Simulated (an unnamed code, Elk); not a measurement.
## HgS: Fourier components of the all-electron density

```
Hg S
1.0
     0.00000    2.92900    2.92900
     2.92900    0.00000    2.92900
     2.92900    2.92900    0.00000
Hg S
1 1
Direct
  0.00000 0.00000 0.00000
  0.75000 0.75000 0.75000
```

Atoms are numbered in the order listed.

The cell is COD entry 1011368, as deposited and not checked against the literature; nothing was relaxed.

Spin–orbit coupling is left out, though it moves levels of the heavy atoms by tenths of an eV or more.

Computed with DFT, PBE, all-electron APW+lo, Dirac cores, scalar-relativistic bands (Elk 11.2.3 with local patches).

Numerical set-up: a Γ-centred 8×8×8 k mesh, Fermi–Dirac smearing of 0.0272 eV, R·Kmax = 8 on the mean sphere radius, lmax = 10, no spin polarisation; Elk's stock basis has no local orbital for empty d or f shells, so empty levels can lie too high; the unnamed code's LAPW agrees with Elk's plain run of this crystal in finding no gap (where the two part, Elk's levels and gaps are left out).

|F| is in electrons for the cell listed above (2 atoms), for atoms at rest (no thermal factor, no anomalous dispersion); h k l refer to that cell's reciprocal vectors, one member of each set of equal d and |F|.

```
  h k l  count   d (Å)  sin θ/λ (1/Å)  F modulus (e)
  1 0 0      8  3.3821          0.148          73.39
  1 0 1      6  2.9290          0.171          58.32
 1 0 -1     12  2.0711          0.241              ?
  2 1 2     24  1.7663          0.283          62.06
  0 2 0      8  1.6911          0.296          51.42
  2 0 2      6  1.4645          0.341          65.61
  1 3 1     24  1.3439          0.372          55.76
  1 2 3     24  1.3099          0.382              ?
  3 3 2     24  1.1958          0.418          59.89
  3 0 2     24  1.1274          0.444          51.25
  3 0 0      8  1.1274          0.444          51.21
 0 2 -2     12  1.0356          0.483          55.64
 1 -2 2     48  0.9902          0.505          47.83
  0 3 3      6  0.9763          0.512          40.06
  1 4 1     24  0.9763          0.512          40.05
  3 4 1     24  0.9262          0.540          52.28
3 -1 -1     24  0.8933          0.560          45.12
2 -2 -2     24  0.8831          0.566          37.82
  4 4 4      8  0.8455          0.591          49.49
  5 3 3     24  0.8203          0.610          42.83
  4 0 3     24  0.8203          0.610          42.82
2 -1 -3     24  0.8124          0.615          35.99
  5 4 3     48  0.7828          0.639          47.09
  4 5 4     24  0.7626          0.656          40.86
 3 -2 2     48  0.7626          0.656          40.87
  0 4 4      6  0.7322          0.683          44.99
  5 3 5     24  0.7157          0.699          39.14
 4 3 -1     24  0.7104          0.704          33.10
  5 1 0     24  0.7104          0.704          33.10
 0 3 -3     12  0.6904          0.724              ?
```

Task: Fill in the row 1 2 3.

Result: |F| = 46.48 e.

Task: Fill in the row 0 3 -3.

Result: |F| = 43.12 e.

Task: Fill in the row 1 0 -1.

Result: |F| = 74.74 e.

Task: What is F(000)?

Result: The number of electrons in the cell, 96.

Wall time of the runs with 2 atoms in the input: unnamed code, 11 s. They ran on one thread (processor not recorded). The unnamed code was a development build.
